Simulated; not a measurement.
## CuNi, space group R-3m: a fixed-spin-moment curve, step by step

Computed with the program's Python interface.

The cells in order, each with its output:

**Cell 1**
```python
import dft as az
```

**Cell 2**
```python
cell = (
    az.Lattice.from_parameters(2.477971, 2.477971, 12.21455, alpha=90, beta=90, gamma=120)
    .space_group(166)
    .atom("Cu", (0.0, 0.0, 0.0))
    .atom("Ni", (2 / 3, 1 / 3, 5 / 6))
    .primitive()
)
```

**Cell 3**
```python
calc = (
    cell.calculation()
    .functional("pbesol")
    .basis(510)
    .kpoints(11, center="gamma")
    .occupations("methfessel_paxton", width=0.1)
)
# a hard lock holds the total moment, with one Fermi level a spin
rows = []
for total in [0.0, 0.3, 0.6, 0.9, 1.2, 1.5, 1.8]:
    r = calc.spin("collinear", total=total, lock="hard").run().report
    up, down = r["spin_fermi_energies_ev"]
    rows.append((total, r["free_energy_ev"], up - down, r["absolute_magnetization_mub"]))
reference = rows[0][1]
rows = [(m, 1000 * (e - reference), split, size) for m, e, split, size in rows]
print("     total muB    F - F(0) meV  EF up - down eV    absolute muB")
for row in rows:
    print(f"{str(row[0]):>14s}  {row[1]:14.2f}  {row[2]:15.4f}  {row[3]:14.3f}")
best = min(rows, key=lambda row: row[1])
print(f"lowest at {best[0]} muB per cell, {best[1]:.1f} meV against the first point")
```
Output:
```text
RunWarning: this spin-polarised run has no starting moment large enough to seed its density, and nothing else in its deck makes the two spin channels differ, so an SCF from that start keeps the magnetisation at zero until it first converges, unless a state [...]
     total muB    F - F(0) meV  EF up - down eV    absolute muB
           0.0            0.00           0.0000           0.000
           0.3            8.20           0.1776           0.341
           0.6           45.65           0.2945           0.644
           0.9          123.53           0.7388           0.917
           1.2          288.94           1.4528           1.201
           1.5          529.75           1.8452           1.500
           1.8          855.70           2.4734           1.800
lowest at 0.0 muB per cell, 0.0 meV against the first point
```

The lowest point lies at 0 μB a cell, the first of the scan; at 1.8 μB the energy is 856 meV above the lowest.

What to keep in mind:
- For a metal this k-point mesh is coarse: on a finer one energies can move by several to tens of meV an atom and pressures by half a GPa or more, differences at one mesh by less.
- This cell is a computed structure, which may not be the phase found in nature.
- Warnings are shown shortened and without file and line.
- Only points where the Fermi levels of the two spins meet (minima, maxima and zero moment) are free solutions; a shallow minimum can lie between the points.
- Wall time of the script: 2.6 min on 1 thread of Arm Neoverse V1 (shared host), peak memory 0.5 GiB.

(Lines on the test bed's own set-up are left out of the output.)
